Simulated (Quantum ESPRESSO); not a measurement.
The system is ZrO2.

```
Zr O
1.0
     0.00000    2.54507    2.54507
     2.54507    0.00000    2.54507
     2.54507    2.54507    0.00000
Zr O
1 2
Direct
  0.00000 0.00000 0.00000
  0.75000 0.75000 0.75000
  0.25000 0.25000 0.25000
```

Measurements of this composition are mostly on another form, of space group No. 14.

| Quantity | Value |
| --- | --- |
| Program | Quantum ESPRESSO 7.5 |
| Task | single point |
| Functional | PBE |
| Potentials or basis | SSSP 1.3 efficiency PBE |
| Cutoff | 748 eV |
| Density cutoff | 5987 eV |
| k mesh | 9 × 9 × 9 |
| Occupations | fermi-dirac, width 0.05 eV |
| Spin | no spin polarisation |

On this cell: pressure 3.2 GPa; largest force zero by symmetry; band gap on the k mesh 3.41 eV, indirect (least direct gap 3.89 eV).

The same run follows on a disturbed copy (atoms moved at random, drawn with an rms of 0.05 Å):

```
Zr O
1.0
     0.00000    2.54507    2.54507
     2.54507    0.00000    2.54507
     2.54507    2.54507    0.00000
Zr O
1 2
Direct
  0.98815 0.99609 0.01853
  0.75562 0.75533 0.73416
  0.25432 0.26090 0.23340
```

Q: What changes?

A: The energy moves by +9.5 meV/atom; pressure 4.4 GPa; largest force 0.547 eV/Å; band gap on the k mesh 3.48 eV, indirect (least direct gap 3.92 eV).

Forces on the atoms (eV/Å):
```
Zr  -0.288 -0.248  0.393
O    0.325  0.160 -0.149
O   -0.037  0.088 -0.243
```

Stress tensor (GPa, compression positive):
```
 4.37  0.05 -0.46
 0.05  4.37 -0.90
-0.46 -0.90  4.33
```

Caveats: an odd mesh through Γ misses points on the zone boundary, where band edges often lie.

Time and hardware: of two timed runs behind this (PBE single point; inputs of 3 atoms), the shorter needed 24 s of wall time and the longer 3 min, on one thread of Arm Neoverse V2. Launch command of the longer: `OMP_NUM_THREADS=1 pw.x -in pw.in > pw.out`. The hosts were shared with other jobs.
